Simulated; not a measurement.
Crystal: GdRh.

```xyz
2
Lattice="3.4350 0.0000 0.0000 0.0000 3.4350 0.0000 0.0000 0.0000 3.4350" Properties=species:S:1:pos:R:3 pbc="T T T"
Gd    0.0000    0.0000    0.0000
Rh    1.7175    1.7175    1.7175
```

Base run:

```yaml
Program: an electronic-structure code
Functional: PBE
Potentials_or_basis: built-in PAW
Cutoff: "420 eV (not typed: the program's choice for these potentials)"
k_mesh: 8 × 8 × 8
Occupations: fermi-dirac, width 0.05 eV
Spin: collinear spin, antiferromagnetic start
Starting_moments: "[7.0, -0.6] μB"
```

Its results: band gap on the k mesh none (metal or under the smearing width); pressure 2.7 GPa.

After a change of settings the same cell gave: band gap on the k mesh none (metal or under the smearing width); pressure -2.6 GPa. Which change was it?
A. spin from collinear spin, antiferromagnetic start to no spin polarisation
B. spin from collinear spin, antiferromagnetic start to collinear spin, ferrimagnetic start; moments at the start from [7.0, -0.6] to [7.0, -0.3]
C. spin from collinear spin, antiferromagnetic start to collinear spin, random start; moments at the start from [7.0, -0.6] to [-3.12, 0.7]
D. spin from collinear spin, antiferromagnetic start to collinear spin, ferromagnetic start; moments at the start from [7.0, -0.6] to [7.0, 0.6]

A.

Caveats: without U or exact exchange the f levels are misplaced, which can close gaps and shift moments and volumes; spin-orbit coupling is left out, which moves the levels of the heavy elements (some runs).

Run times: 5 timed runs behind this (PBE single point; inputs of 2 atoms) took 1 to 4.2 s of wall time each (median 3.8 s), on 2 threads of Arm Neoverse V2. Launch command: `dft run input.yaml --threads 2 --pin off --max-ram 5632MiB --backend cpu --events-out ev --progress --plain --runs-dir out`. The hosts were shared with other jobs. The program was a development build.
